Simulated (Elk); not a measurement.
Crystal: CuI (Marshite).

```xyz
2
Lattice="0.0000 3.0315 3.0315 3.0315 0.0000 3.0315 3.0315 3.0315 0.0000" Properties=species:S:1:pos:R:3 pbc="T T T"
I     0.0000    0.0000    0.0000
Cu    4.5473    4.5473    4.5473
```

Base run:

```yaml
Program: Elk 11.2.3 (patched build)
Functional: TB-mBJ
Potentials_or_basis: APW+lo
rgkmax: 8
k_mesh: 8 × 8 × 8
Occupations: fermi-dirac, width 0.05 eV
Spin: no spin polarisation
```

Its results: band gap on the k mesh 2.27 eV, direct.

Task: The run is repeated on the same cell with these changes: functional from TB-mBJ to PBEsol. What comes out?

Result: Band gap on the k mesh 1.00 eV, direct.

Caveats: spin-orbit coupling is left out, which moves the levels of the heavy elements; some core charge leaks from the spheres; this is a model potential without an energy functional, so only levels have meaning (some runs).

Wall time of the runs with 2 atoms in the input: PBEsol band structure, 40 s; TB-mBJ band structure, 5 min. They ran on 2 threads of Arm Neoverse V1. The times give a sense of scale, and aren't a controlled comparison. The hosts were shared, so the times are rough.
